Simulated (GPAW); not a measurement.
Crystal: PbO (Litharge).

```
Pb O
1.0
     3.99000    0.00000    0.00000
     0.00000    3.99000    0.00000
     0.00000    0.00000    5.01000
Pb O
2 2
Cartesian
  1.9950 0.0000 3.8076
  0.0000 1.9950 1.2024
  1.9950 1.9950 0.0000
  0.0000 0.0000 0.0000
```

| Item | Value |
| --- | --- |
| Program | GPAW 26.7.0 |
| Task | relaxation of cell and atoms |
| Functional | LDA |
| Potentials or basis | the program's PAW data sets (release 1.2.1) made for this functional |
| Cutoff | 800 eV |
| Basis | pw |
| k mesh | 4 × 4 × 4 |
| Occupations | fermi-dirac, width 0.05 eV |
| Spin | no spin polarisation |

At the start: pressure -4.3 GPa; volume 19.94 Å³/atom.

Where does the relaxation end?

Over 13 steps the energy falls by 13.4 meV/atom and the volume is 18.84 Å³/atom (-5.5 %); space group P4/nmm (No. 129, to 0.05 Å).

Step by step:
```
step  energy change (eV)  largest force (eV/Å)  pressure (GPa)  volume (Å³)
   1              0.0000                0.6705           -4.26        79.76
   2             -0.0213                0.4494           -3.35        79.31
   3             -0.0446                0.1549           -0.69        78.02
   4             -0.0456                0.1306           -0.73        77.95
   5             -0.0526                0.0487           -0.43        76.58
   6             -0.0529                0.0126           -0.15        76.33
   7             -0.0529                0.0076           -0.04        76.26
   8             -0.0529                0.0131           -0.01        76.23
   9             -0.0530                0.0365            0.12        76.06
  10             -0.0531                0.0522            0.23        75.83
  11             -0.0533                0.0553            0.27        75.51
  12             -0.0535                0.0322            0.17        75.32
  13             -0.0536                0.0083            0.05        75.35
```

Final structure:
```xyz
4
Lattice="3.9272 0.0000 0.0000 0.0000 3.9272 0.0000 0.0000 0.0000 4.8852" Properties=species:S:1:pos:R:3 pbc="T T T"
Pb    1.9636    0.0000    3.7063
Pb    0.0000    1.9636    1.1789
O     1.9636    1.9636    0.0000
O     0.0000    0.0000    0.0000
```

Caveat: the k mesh is coarse; the real-space grid changes only in steps as the cell moves.

Timing: the LDA cell relaxation behind this (4 atoms in its input) took 8 min of wall time on one thread of Arm Neoverse V2. The host was shared with other jobs.
